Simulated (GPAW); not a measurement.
Input of a GPAW 26.7.0 run:

run.py

```python
from ase.calculators.mixing import SumCalculator
from ase.filters import FrechetCellFilter
from ase.io import write
from ase.optimize import BFGS
from ase.spacegroup import crystal
from dftd4.ase import DFTD4
from gpaw import GPAW, PW

# Hf 1a
# S 2d
atoms = crystal(['Hf', 'S'],
                basis=[[0.0, 0.0, 0.0],
                       [0.3333333333, 0.6666666667, 0.23604795]],
                spacegroup=164, setting=1,  # P-3m1
                cellpar=[3.63966418, 3.63966418, 6.05556247, 90.0, 90.0, 120.0],
                primitive_cell=True)

calc = GPAW(mode=PW(600),
            xc='revPBE',
            kpts={'size': (6, 6, 3), 'gamma': True},
            occupations={'name': 'fermi-dirac', 'width': 0.05},
            nbands=24,
            convergence={'density': 1e-05, 'energy': 1e-05},
            maxiter=150,
            txt='gpaw.txt')
atoms.calc = SumCalculator([calc, DFTD4(method='revpbe')])
opt = BFGS(FrechetCellFilter(atoms), trajectory='relax.traj', logfile='-')
done = opt.run(fmax=0.01, steps=40)
calc.write('gs.gpw')
write('result.traj', atoms)
print('Converged:', done)
print('Cell:', atoms.cell.cellpar().round(4))
print('Volume:', round(atoms.get_volume(), 4))
print(atoms.get_scaled_positions().round(5))
```

Potentials or basis: the program's PAW data sets (release 1.2.1) made for this functional, pw.

The run is started by

```console
$ OMP_NUM_THREADS=1 python run.py
```

Q: Estimate the relaxed cell.

A: a = 3.613 Å, b = 3.613 Å, c = 5.741 Å, α = 90.00°, β = 90.00°, γ = 120.00°.

Q: Predict the relaxed volume.

A: 21.64 Å³/atom.

Q: Predict the dispersion energy per atom.

A: -0.491 eV.

Final structure:
```
Hf S
1.0
     3.61310    0.00000    0.00001
    -1.80655    3.12903   -0.00001
     0.00001   -0.00001    5.74109
Hf S
1 2
Direct
  0.00000 0.00000 0.00000
  0.33333 0.66667 0.25388
  0.66667 0.33333 0.74612
```

Caveat: the real-space grid changes only in steps as the cell moves.

The revPBE+D4 cell relaxation behind this (3 atoms in its input) took 6.8 min of wall time on one thread of Arm Neoverse V1. The host was shared with other jobs.
